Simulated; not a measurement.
# Where the states of AgF2 lie

```
Ag F
1.0
     3.34000    0.00000    0.00000
     0.00000    4.57000    0.00000
    -2.89432    0.00000    4.62859
Ag F
2 4
Cartesian
  -1.4472 2.2850 2.3143
  0.0000 0.0000 0.0000
  -1.4137 3.6560 3.7029
  0.4122 1.3710 3.2400
  1.8593 0.9140 0.9257
  0.0335 3.1990 1.3886
```

The conventional cell has a = 3.340 Å, b = 4.570 Å, c = 5.459 Å, α = 90.00°, β = 122.02°, γ = 90.00°. Ag (atom 1) has 4 F at 1.95 to 1.97 Å as nearest neighbours. F (atom 3) is surrounded by 2 Ag at 1.95 to 1.97 Å.

The geometry is COD entry 1509319, unchecked; take it as a test cell.

Level of theory: DFT, PBE, all-electron LAPW, scalar-relativistic.

The runs use a Γ-centred 7×5×5 k mesh, Fermi–Dirac smearing of 0.01 eV, basis error target 0.5 meV/atom, no spin polarisation; the mesh is coarse along some axis.

Question: Which of the resolved shells contributes most within 0.3 eV of the Fermi level?

Answer: Ag 4d, with 59 % of all states there; F 2p follows with 38 %.

Question: Where is the centre of the filled Ag 4d states between -14 eV and the top of the filled states?

Answer: -3.56 eV from the Fermi level.

Question: Tabulate the density of states.

Answer: States per eV and cell, averaged over 0.6 eV, from -8.8 to 5.4 eV, with energies (bin centres) from the Fermi level; empty bins are left out. The partial columns, the largest 3 alone, are projections on Löwdin-orthogonalised atomic shells (those that the program's projection atoms carry: the occupied ones and, for some elements, an empty d or f shell; other empty shells have no column), summed over atoms of an element. Weights on diffuse s and p shells depend on that basis and aren't pure angular character.
| E (eV) | total | F 2p | Ag 4d | Ag 5s |
| --- | --- | --- | --- | --- |
| -8.6 | 2.22 | 1.40 | 0.72 | 0.08 |
| -8.0 | 4.45 | 3.02 | 1.24 | 0.15 |
| -7.4 | 5.61 | 3.86 | 1.58 | 0.10 |
| -6.8 | 5.36 | 3.85 | 1.38 | 0.08 |
| -6.2 | 6.07 | 4.79 | 1.12 | 0.09 |
| -5.6 | 7.01 | 5.52 | 1.37 | 0.06 |
| -5.0 | 4.19 | 3.36 | 0.79 | 0.02 |
| -4.4 | 5.09 | 4.63 | 0.43 | 0.01 |
| -3.8 | 0.03 | 0.00 | 0.03 | 0.00 |
| -3.2 | 9.83 | 1.14 | 8.59 | 0.05 |
| -2.6 | 6.18 | 1.56 | 4.54 | 0.03 |
| -2.0 | 5.47 | 1.65 | 3.69 | 0.03 |
| -1.4 | 3.75 | 1.02 | 2.55 | 0.07 |
| -0.8 | 1.87 | 0.64 | 1.15 | 0.04 |
| -0.2 | 3.05 | 1.12 | 1.82 | 0.03 |
| 0.4 | 2.46 | 0.99 | 1.39 | 0.02 |
| 1.0 | 0.70 | 0.30 | 0.38 | 0.00 |
| 2.8 | 0.01 | 0.00 | 0.00 | 0.01 |
| 3.4 | 0.14 | 0.01 | 0.00 | 0.10 |
| 4.0 | 0.24 | 0.02 | 0.01 | 0.17 |
| 4.6 | 0.39 | 0.04 | 0.01 | 0.28 |
| 5.2 | 0.53 | 0.06 | 0.01 | 0.38 |

Run time: the run behind this (6 atoms in its input) took 74 s of wall time on 2 threads (processor not recorded). The program was a development build.
